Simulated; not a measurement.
An 8-atom cell of NaCoO2 (P6_3/mmc) from a materials database at its r2SCAN geometry, run at 2 levels of theory. (Simulation; spin polarisation is off.)

The r2SCAN input:
```yaml
crystal:
  lattice:
    - [2.8761858552, 0.0, 0.0]
    - [-1.4380929276, 2.4908500166, 0.0]
    - [0.0, 0.0, 10.4163800752]
  atoms:
    - { symbol: Na, position: [0.6666666667, 0.3333333333, 0.25] }
    - { symbol: Na, position: [0.3333333333, 0.6666666667, 0.75] }
    - { symbol: Co, position: [0.0, 0.0, 0.5] }
    - { symbol: Co, position: [0.0, 0.0, 0.0] }
    - { symbol: O, position: [0.3333333333, 0.6666666667, 0.4053800873] }
    - { symbol: O, position: [0.6666666667, 0.3333333333, 0.5946199127] }
    - { symbol: O, position: [0.6666666667, 0.3333333333, 0.9053800873] }
    - { symbol: O, position: [0.3333333333, 0.6666666667, 0.0946199127] }
kpoints:
  mp_grid: { grid: [12, 12, 4] }
  band_path:
    path:
      - [0.0, 0.0, 0.0]
      - [0.5, 0.0, 0.0]
      - [0.3333333333, 0.3333333333, 0.0]
      - [0.0, 0.0, 0.5]
      - [0.5, 0.0, 0.5]
      - [0.3333333333, 0.3333333333, 0.5]
      - [0.0, 0.166667, 0.0]
      - [0.0, 0.260417, 0.0]
      - [0.0, 0.25, 0.0]
    npoints: 1
hamiltonian:
  xc: r2scan
scf:
  occupations: { method: fixed }
  n_extra_bands: 6
output:
  forces: true
  stress: true
  eigenvalues: true
```

Main results, then, where recorded, the levels near the gap in eV from the Fermi energy (columns number the bands from 0), one row a point of the path (Γ, M, K, A, L, H, Γ–M (0.33), Γ–M (0.52), Γ–M (0.50)):
```
Crystal: 8 atoms, lattice volume = 74.624 Å³
Symmetry: 24 space group operations
Space group: P63/mmc (ITA 194)
```
```
Basis set: ecut = 500 eV, 1885 PW (Γ)
Bands: 44, of which v1, the nominal top of the filled ones, is band 38 counted from 1 (37 counted from 0)
k-points: 57 of 576
Free energy (F): -15516.851600 eV
Fermi energy:    10.438691 eV
--- Forces (eV/Å), atoms counted from 1 ---
  atom   1  Na      0.00000      0.00000      0.00000
  atom   2  Na      0.00000      0.00000      0.00000
  atom   3  Co      0.00000      0.00000      0.00000
  atom   4  Co      0.00000      0.00000      0.00000
  atom   5  O       0.00000      0.00000    -0.00132
  atom   6  O       0.00000      0.00000      0.00132
  atom   7  O       0.00000      0.00000    -0.00132
  atom   8  O       0.00000      0.00000      0.00132
--- Stress (GPa, compression-positive) ---
        0.007815       0.000000       0.000000
        0.000000       0.007815       0.000000
        0.000000       0.000000      -0.021779
  P = ⅓ Tr σ = -0.0020 GPa (-0.020 kbar)
```
```tsv
band_35	band_36	band_37	band_38	band_39	band_40
-1.263	-0.323	-0.089	2.787	2.787	2.811
-0.807	-0.498	-0.464	2.264	2.458	2.723
-0.441	-0.358	-0.358	2.212	2.212	2.355
-1.265	-0.179	-0.179	2.799	2.799	2.799
-0.807	-0.481	-0.481	2.359	2.359	2.729
-0.433	-0.367	-0.367	2.277	2.277	2.289
-0.710	-0.242	0.000	2.010	2.263	2.680
-0.582	-0.279	-0.104	1.723	2.090	2.640
-0.584	-0.269	-0.085	1.727	2.090	2.640
```

The r2SCAN gap is indirect, 1.72 eV (Γ–M (0.33 of the way from Γ) to Γ–M (0.52 of the way from Γ)), below the direct gap of 1.81 eV at Γ–M (0.50 of the way from Γ).

HSE06. Against the first input these blocks differ (the band path and keys that only write files left aside):
```yaml
kpoints:
  mp_grid: { grid: [6, 6, 2] }
hamiltonian:
  xc: hse06
```

```
Basis set: ecut = 420 eV, 1451 PW (Γ)
Bands: 44, of which v1, the nominal top of the filled ones, is band 38 counted from 1 (37 counted from 0)
k-points: 14 of 72
Exchange kernel: α = 0.2500, screened, ω = 0.2079 Å⁻¹, Wigner–Seitz truncation, v(0) = 1040.4833 eV·Å³, q-mesh 6×6×2
hybrid outer 1: dexx = +2.625e-1 eV, tail = 6.95e-4 eV
hybrid outer 2: dexx = +2.049e-5 eV, tail = 3.93e-7 eV, Δε = 1.67e-2 eV, ΔF = 8.38e-3 eV/Å
hybrid outer 3: dexx = +2.350e-8 eV, tail = 2.06e-9 eV, Δε = 4.48e-4 eV, ΔF = 4.75e-5 eV/Å
Free energy (F): -15492.229749 eV
Fermi energy:    8.781476 eV
--- Forces (eV/Å), atoms counted from 1 ---
  atom   1  Na      0.00000      0.00000      0.00000
  atom   2  Na      0.00000      0.00000      0.00000
  atom   3  Co      0.00000      0.00000      0.00000
  atom   4  Co      0.00000      0.00000      0.00000
  atom   5  O       0.00000      0.00000      0.18896
  atom   6  O       0.00000      0.00000    -0.18896
  atom   7  O       0.00000      0.00000      0.18896
  atom   8  O       0.00000      0.00000    -0.18896
--- Stress (GPa, compression-positive) ---
       -2.223069       0.000000       0.000000
        0.000000      -2.223069       0.000000
        0.000000       0.000000       0.196693
  P = ⅓ Tr σ = -1.4165 GPa (-14.165 kbar)
```
```tsv
band_35	band_36	band_37	band_38	band_39	band_40
-0.863	-0.545	-0.210	5.148	5.148	5.173
-1.135	-0.855	-0.739	4.692	4.890	5.115
-0.698	-0.577	-0.577	4.628	4.628	4.787
-0.882	-0.311	-0.311	5.160	5.160	5.160
-1.190	-0.796	-0.796	4.788	4.788	5.122
-0.680	-0.593	-0.593	4.701	4.701	4.712
-0.523	-0.345	0.000	4.305	4.598	5.073
-0.563	-0.442	-0.165	4.045	4.446	5.049
-0.546	-0.423	-0.137	4.044	4.442	5.049
```

With HSE06 the valence top lies at Γ–M (0.33 of the way from Γ) and the conduction bottom at Γ–M (0.50 of the way from Γ), 4.04 eV higher; the smallest vertical gap, at Γ–M (0.50 of the way from Γ), is 4.18 eV. The mean pressure at these positions is -1.4 GPa, compression counted positive. The stress of a hybrid is loosely converged here.

The hybrids run on coarser meshes, which limits their stresses and small splittings of levels.

Totals of different functionals can't be compared.

Timing: 5 timed runs behind this (inputs of 8 atoms) needed 5 to 63 s of wall time each (median 13 s), on 4 threads of Arm Neoverse V1. Among them: r2SCAN single point, 7.6 s; r2SCAN relaxation, 19 s; HSE06 single point, 63 s. Launch command: `dft run input.yaml --threads 4 --pin off --max-ram 5529MiB --backend cpu --events-out ev --progress --plain --runs-dir out`. This isn't a like-for-like benchmark. The hosts were shared, so the times are rough. The program was a development build.
